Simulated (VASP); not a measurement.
Crystal: LaTe.

```
La Te
1.0
     0.00000    3.21800    3.21800
     3.21800    0.00000    3.21800
     3.21800    3.21800    0.00000
La Te
1 1
Direct
  0.00000 0.00000 0.00000
  0.50000 0.50000 0.50000
```

- Program: VASP 6.6.1
- Task: relaxation of cell and atoms
- Functional: LDA
- Potentials or basis: VASP PAW LDA potentials, release 64 (La, Te)
- Cutoff: 600 eV
- k mesh: 7 × 7 × 7
- Occupations: fermi-dirac, width 0.05 eV
- Spin: no spin polarisation

At the start: pressure -2.5 GPa; volume 33.32 Å³/atom.

Problem. Where does the relaxation end?

Solution. Over 3 steps the energy falls by 11.0 meV/atom and the volume is 31.97 Å³/atom (-4.1 %); space group Fm-3m (No. 225, to 0.05 Å).

Step by step:
```tsv
step	energy change (eV)	largest force (eV/Å)	pressure (GPa)	volume (Å³)
1	0.0000	0.0000	-2.50	66.65
2	-0.0061	0.0000	2.45	61.76
3	-0.0221	0.0000	-0.01	63.93
```

Final structure:
```xyz
2
Lattice="0.0000 3.1737 3.1737 3.1737 0.0000 3.1737 3.1737 3.1737 0.0000" Properties=species:S:1:pos:R:3 pbc="T T T"
La    0.0000    0.0000    0.0000
Te    3.1737    3.1737    3.1737
```

Time and hardware: the LDA cell relaxation behind this (2 atoms in its input) needed 89 s of wall time on one MPI rank of Intel Xeon Platinum 8175M (Skylake/Cascade Lake). Launch command: `mpirun -np 1 vasp_std > vasp.out`. The host was shared, so the time is rough.
